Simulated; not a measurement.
Tl2S: gradients before and after relaxing the atoms

Start: an entry of the Crystallography Open Database (COD; perhaps a calculated or model structure), taken as it stands.

```
Tl S
1.0
     4.05000    0.00000    0.00000
    -2.02500    3.50740    0.00000
     0.00000    0.00000    6.06333
Tl S
2 1
Direct
  0.33333 0.66667 0.72580
  0.66667 0.33333 0.27420
  0.00000 0.00000 0.00000
```

Sites (sets of like atoms) are named by element and the number of their first atom in this list.

Level of theory: DFT, r2SCAN, plane waves and PAW, scalar-relativistic, 500 eV cutoff, Γ-centred 9×9×6 k-points, Fermi–Dirac smearing 0.05 eV.

The largest force at the start is 0.12 eV/Å. Relaxing the ions at fixed cell moves them by 0.020 Å at most (atom 1, Tl) and 0.016 Å rms. End positions:

```
CELL_PARAMETERS angstrom
4.05000 0.00000 0.00000
-2.02500 3.50740 0.00000
0.00000 0.00000 6.06333
ATOMIC_POSITIONS crystal
Tl 0.33333 0.66667 0.72255
Tl 0.66667 0.33333 0.27745
S 0.00000 0.00000 0.00000
```

| site | atom | moved (Å) | first shell before | first shell after | V_zz before (10²¹ V/m²) | η before |
| --- | --- | --- | --- | --- | --- | --- |
| Tl | 1 | 0.020 | 3 S at 2.87 Å | 3 S at 2.88 Å | -10.49 | 0.00 |
| S | 3 | 0.000 | 6 Tl at 2.87 Å | 6 Tl at 2.88 Å | -1.13 | 0.00 |

Problem. What are V_zz and η after the relaxation?

Solution. 

```tsv
site	atom	V_zz after	η after	change of V_zz
Tl	1	-10.78	0.00	-0.29
S	3	-0.75	0.00	+0.38
```

The largest change of V_zz is on S, from -1.13 to -0.75. In per cent, |V_zz| changes by +3 on Tl (all sites that start above 2).

With no gap above 0.1 eV, as in a metal, the gradients can converge slowly in k. Spin–orbit coupling is left out, which by the program's warning shifts gradients at and beside heavy atoms such as Tl by some per cent, and by up to a factor of two.

Time and hardware: of two timed runs behind this (inputs of 3 atoms), the shorter took 21 s of wall time and the longer 59 s, on one thread of Arm Neoverse V1. Launch command: `dft run input.yaml --threads 1 --pin off --max-ram 3072MiB --backend cpu --events-out ev --progress --plain --runs-dir out`. The hosts were shared, so the times are rough. The program was a development build.
